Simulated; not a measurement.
**Si: opening a crack plane**

Si, P6_3/mmc, a = 2.639 Å, c = 4.553 Å. This isn't the element's structure at ambient conditions. The program: r2SCAN, PAW, 500 eV, Γ-centred 25×25×5 mesh on 6 atoms, Gaussian smearing 0.15 eV; no spin polarisation. One cut on (001) per cell of 6 atoms is opened rigidly by x, between planes of Si and Si that stand 2.28 Å apart; y is the energy per area (6.032 Å², 1 eV/Å² = 16.02 J/m²).

| x (Å) | y (J/m²) |
| --- | --- |
| 0.00 | 0.000 |
| 0.25 | ? |
| 0.50 | 0.283 |
| 0.75 | 0.474 |
| 1.00 | 0.638 |
| 1.50 | 0.867 |
| 2.00 | 1.014 |
| 3.00 | 1.155 |
| 4.50 | 1.197 |
| 6.00 | 1.201 |

Task: Fit the universal binding curve y = W[1 − (1 + x/l) e^(−x/l)] to the other rows, give the peak stress, and predict the missing value.

Result: Least squares gives W = 1.19 J/m² and l = 0.564 Å. The stress dy/dx peaks at x = l with W/(e l) = 7.8 GPa, for rigid faces. At x = 0.25: x/l = 0.443, y = 0.087 J/m². The run gave 0.105 J/m², so the fit is 0.018 J/m² too low, within twice the rms miss on the fitted rows (0.014 J/m²).

Cost: 12 runs of about 8.5 core-minutes in all, on Intel Xeon 6975P-C (Granite Rapids) (shared hosts).